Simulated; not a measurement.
Crystal: In2Se3.

```
CELL_PARAMETERS angstrom
3.97541 0.00000 0.00000
1.98610 3.44403 0.00000
0.01644 0.02833 9.86408
ATOMIC_POSITIONS crystal
In 0.66685 0.66583 0.18963
In 0.33315 0.33417 0.81037
Se 0.66656 0.66882 0.67635
Se 0.33344 0.33118 0.32365
Se 0.00000 0.00000 0.00000
```

The cell comes from a database or a generator and needn't be the stable form of this composition.

| Property | Result |
| --- | --- |
| Program | unnamed code |
| Task | relaxation of cell and atoms |
| Functional | PBEsol |
| Potentials or basis | built-in PAW |
| Cutoff | 420 eV (not typed: the program's choice for these potentials) |
| k mesh | 8 × 8 × 3 |
| Occupations | fermi-dirac, width 0.05 eV |
| Spin | no spin polarisation |

At the start: volume 27.01 Å³/atom.

**Question.** Where does the relaxation end?

**Answer.** It ends after 8 steps and the volume is 25.62 Å³/atom (-5.1 %); space group P-3m1 (No. 164, to 0.05 Å).

Step by step:
```
step  energy change (eV)  largest force (eV/Å)  volume (Å³)
   1              0.0000                0.1271       135.05
   2             -0.0074                0.1501       129.62
   3             -0.0149                0.0060       130.71
   4             -0.0167                0.0143       130.00
   5             -0.0180                0.0489       128.76
   6             -0.0186                0.0114       128.04
   7             -0.0186                0.0003       128.11
   8             -0.0173                0.0002       128.11
```

Final structure:
```
CELL_PARAMETERS angstrom
3.94855 0.00090 -0.00268
1.97346 3.42006 -0.00538
0.00968 0.01656 9.48770
ATOMIC_POSITIONS crystal
In 0.66665 0.66632 0.19448
In 0.33335 0.33368 0.80552
Se 0.66669 0.66724 0.66424
Se 0.33331 0.33276 0.33576
Se 0.00000 0.00000 0.00000
```

Caveat: the plane-wave basis is chosen anew once the cell has moved, so the energies of steps on either side of that aren't comparable; the PAW data sets come from PBE, with cores solved anew for the run's functional, which leaves a small shift of forces and pressure.

Cost: a run of the PBEsol cell relaxation behind this (5 atoms in its input) took 3.1 min of wall time on one thread of Intel Xeon at 2.3 GHz, with a peak memory of 0.71 GiB. Command: `dft run input.yaml --threads 1 --pin off --max-ram 3584MiB --backend cpu --events-out ev --progress --plain --runs-dir out`. The host was shared with other jobs. The program was a development build.
